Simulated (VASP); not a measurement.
Runs of VASP 6.6.1 on KNbO3. It takes space group Pm-3m (No. 221, cubic). Conventional cell: a = 4.029 Å, b = 4.029 Å, c = 4.029 Å, α = 90.00°, β = 90.00°, γ = 90.00°. Around Nb (site symmetry m-3m) lie 6 O at 2.01 Å. Around K (site symmetry m-3m) lie 12 O at 2.85 Å. Around O (site symmetry 4/mmm) lie 2 Nb at 2.01 Å. Measurements of this composition are mostly on another form, of space group No. 38.

```tsv
task	level	potentials or basis	spin	k mesh	cutoff (eV)	smearing	monkhorst-Pack mesh	other keys	pressure (GPa)
single point	PBE	VASP PAW PBE potentials, release 64 (Nb_sv_GW, K_sv_GW, O_GW)	off	7 × 7 × 7	550	gaussian 0.02 eV	-	-	(a)
density of states	PBE+dDsC	VASP PAW PBE potentials, release 54 (Nb_sv, K_sv, O)	SOC, no magnetisation	5 × 5 × 5	520	fermi-dirac 0.1 eV	-	-	-2.9
band structure	rSCAN	VASP PAW PBE potentials, release 64 (Nb_pv, K_sv, O)	SOC, no magnetisation	5 × 5 × 5	520	fermi-dirac 0.05 eV	-	-	-0.5
single point	r2SCAN+D3(BJ)	VASP PAW PBE potentials, release 64 (Nb_sv, K_sv, O)	off	7 × 7 × 7	520	gaussian 0.05 eV	yes	shifted = yes; NBANDS = 44	-5.8
```

Alike in all rows: cell as given.

Problem. Fill in the values left out.

Solution. (a) -0.8.

Caveats: the PAW data sets were made with another functional, which shifts forces and pressure a little (some runs); an odd mesh through Γ misses points on the zone boundary, where band edges often lie (some runs).

The runs don't all hold the same shells in valence.

Run times: 4 timed runs behind this (inputs of 5 atoms) needed 38 s to 19 min of wall time each, on one MPI rank of Intel Xeon 6975P-C (Granite Rapids). For example: PBE single point, 38 s; r2SCAN+D3(BJ) single point, 3 min; rSCAN band structure with spin-orbit coupling, 19 min. Launch command of the longest: `mpirun -np 1 vasp_ncl > vasp.out`. The times give a sense of scale, and aren't a controlled comparison. The hosts were shared with other jobs.
